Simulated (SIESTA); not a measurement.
MgI2 under changes of volume

One of the cells (34.041 Å³/atom); the others are scaled copies at fixed shape and fractional positions:

```
I Mg
1.0
     4.14000    0.00000    0.00000
    -2.07000    3.58535    0.00000
     0.00000    0.00000    6.88000
I Mg
2 1
Direct
  0.66667 0.33333 0.75000
  0.33333 0.66667 0.25000
  0.00000 0.00000 0.00000
```

* Program: SIESTA 5.4.2
* Functional: LDA
* Potentials or basis: PseudoDojo 0.4 standard (LDA files)
* Basis: DZP (energy shift 0.003 Ry; two zetas on semicore shells)
* Grid cutoff: 800 Ry
* Energy shift: 0.003 Ry
* k mesh: 8 × 8 × 4
* Occupations: fermi-dirac, width 0.05 eV
* Spin: no spin polarisation

| volume (Å³/atom) | energy over the lowest point (meV/atom) | pressure (GPa) | gap on the mesh (eV) | largest force (eV/Å) |
| --- | --- | --- | --- | --- |
| 31.998 | ? | ? | ? | ? |
| 32.679 | 0.00 | 0.1 | 3.44 | 0.096 |
| 33.360 | 1.23 | -0.6 | 3.42 | 0.007 |
| 34.041 | 5.30 | -1.3 | 3.39 | 0.103 |
| 34.722 | 11.90 | -1.8 | 3.36 | 0.191 |
| 35.402 | 20.76 | -2.3 | 3.33 | 0.273 |
| 36.083 | 31.64 | -2.8 | 3.30 | 0.350 |

**Question.** What does the run at 31.998 Å³/atom give?

**Answer.** Energy over the lowest point 1.96 meV/atom; pressure 0.9 GPa; gap on the mesh 3.46 eV; largest force 0.207 eV/Å.

Worked out: A Birch-Murnaghan fit of order 3 (a polynomial in V^(-2/3)) to the other rows has its minimum at 32.74 Å³/atom with B0 = V·E''(V) = 36 GPa and B' = 4.5 at fixed shape and positions, which overstates the stiffness. It gives 1.95 meV/atom at 31.998 Å³/atom, against the run's 1.96, and -dE/dV = 0.9 GPa, against 0.9. A straight line through the other rows of the gap, of slope -1.44 eV per unit of ln V, extrapolates to 3.48 eV, against the run's 3.46.

Energies are extrapolated to zero smearing.

Caveats: spin-orbit coupling is left out, which moves the levels of the heavy elements; the cell's inner coordinates are idealised or old, which leaves forces on the atoms; the basis of atomic orbitals isn't converged, which shifts pressures, moduli and gaps.

A mesh can miss the band edges.

Time and hardware: 7 timed runs behind this (LDA single point; inputs of 3 atoms) needed 23 to 26 s of wall time each (median 24 s), on one thread of Arm Neoverse V1. Launch command of the longest: `siesta < MgI2.fdf > MgI2.out 2>&1`. The hosts were shared, so the times are rough.
